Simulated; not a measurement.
Input and command of a calculation (plane waves; scalar-relativistic PAW potentials unless the input names others):

```yaml
crystal:
  lattice:
    - [2.9819345914, 0.0, 0.0]
    - [0.0, 2.9819345914, 0.0]
    - [0.0, 0.0, 3.3228399972]
  atoms:
    - { symbol: Ta, position: [0.5, 0.5, 0.5] }
    - { symbol: Ru, position: [0.0, 0.0, 0.0] }
basis:
  ecutwfc: 500
kpoints:
  mp_grid: { grid: [14, 14, 12] }
hamiltonian:
  xc: r2scan
  hubbard: { sites: [{ species: Ta, l: f, u_eff: 30.0 }] }
scf:
  occupations: { method: gaussian, width: 0.1 }
  max_iter: 75
output:
  forces: true
  eigenvalues: true
  stress: true
```

```bash
dft run input.yaml --threads 1 --pin off --max-ram 2560MiB --backend cpu --events-out ev --progress --plain --runs-dir out
```

Question: Will this input run?

Answer: The program refuses it, because of a U on a shell that isn't there (hamiltonian.hubbard: not typed → {"sites": [{"species": "Ta", "l": "f", "u_eff": 30.0}]}). Without that key it is accepted.

Abridged log:
```
Error: inconsistent input (hamiltonian.hubbard.sites[].l, hamiltonian.hubbard.sites[].shell): hamiltonian.hubbard: the Ta pseudopotential carries no l=3 pseudo-atomic shell — pick an l its table provides
```